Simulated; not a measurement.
LuTe: one input, then a changed one

The cell is COD entry 1538178, as deposited and not checked against the literature; nothing was relaxed.

First run: DFT, PBE, all-electron LAPW, scalar-relativistic.

Command: `dft run input.yaml --threads 1 --pin off --max-ram 2048MiB --backend cpu --events-out ev --progress --plain --runs-dir out` The run took about 12 s on 1 thread of a shared machine.

```yaml
crystal:
  lattice:
    - [0.0, 2.9805, 2.9805]
    - [2.9805, 0.0, 2.9805]
    - [2.9805, 2.9805, 0.0]
  atoms:
    - { symbol: Lu, position: [0.0, 0.0, 0.0] }
    - { symbol: Te, position: [0.5, 0.5, 0.5] }
kpoints:
  mp_grid: { grid: [12, 12, 12] }
scf:
  occupations: { method: cold, width: 0.15 }
hamiltonian:
  xc: pbe
  pseudopotentials: { kind: all_electron, lapw: { basis_error: 0.001 } }
output:
  forces: true
  stress: true
  eigenvalues: true
```

Result: converged; pressure 3.02 GPa; 10 SCF iterations.

No spin–orbit coupling, which matters for the heavy atoms here.

The input is then changed:

```diff
@@ -11,6 +11,7 @@
 scf:
   occupations: { method: cold, width: 0.15 }
+  algorithm: direct_min
 hamiltonian:
-  xc: pbe
+  xc: revpbe
   pseudopotentials: { kind: all_electron, lapw: { basis_error: 0.001 } }
 output:
```

Q: What does the second run give?

A: It converged; pressure 4.54 GPa; 9 SCF iterations.
